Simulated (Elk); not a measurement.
# Find the missing element

Cell vectors (Å):

```
0.0000 2.7255 2.7255
2.7255 0.0000 2.7255
2.7255 2.7255 0.0000
```

| atom | a | b | c |
| --- | --- | --- | --- |
| X | 0.0000 | 0.0000 | 0.0000 |
| P | 0.7500 | 0.7500 | 0.7500 |

These are results of TB-mBJ, all-electron APW+lo in Elk 11.2.3 with local patches, scalar-relativistic, not measurements. k mesh 16×16×16, line width of 0.136 eV, RKmax 7.5.

Independent-particle optical response of a crystal from Kohn-Sham bands on the k mesh, Lorentzian lines, no local fields or excitons; Cartesian axes as in the cell vectors.

* Line width: 0.1361 eV
* Further gaussian width: 0.3 eV

```csv
photon energy (eV),dielectric imag xx
0.8,0.04
1.6,0.1
2.4,0.2
3.2,0.46
4,2.56
4.8,16.64
5.6,16.4
6.4,11.28
7.2,6.58
8,4.25
8.8,2.89
9.6,2.1
10.4,1.46
11.2,1.07
12,0.68
12.8,0.59
13.6,0.39
14.4,0.36
15.2,0.28
16,0.27
16.8,0.22
17.6,0.15
18.4,0.13
19.2,0.09
20,0.08
20.8,0.07
21.6,0.07
22.4,0.06
23.2,0.05
24,0.04
24.8,0.03
```

All X atoms are one element. Which one was computed?

Al; the crystal is AlP (F-43m).

Known limits: an audit marked the listed cell as up to 0.3 per cent off later refinements; this read-out of Elk was held against a second program or published values on a few crystals only; TB-mBJ has no energy functional, levels alone carry meaning; spectra summed at the mesh points alone.

Time and hardware: the Elk run behind this (2 atoms in its input) took 19 s on one thread of Arm Neoverse V1. The command was `OMP_NUM_THREADS=1 elk`. The host was shared with other jobs, which can slow a run.
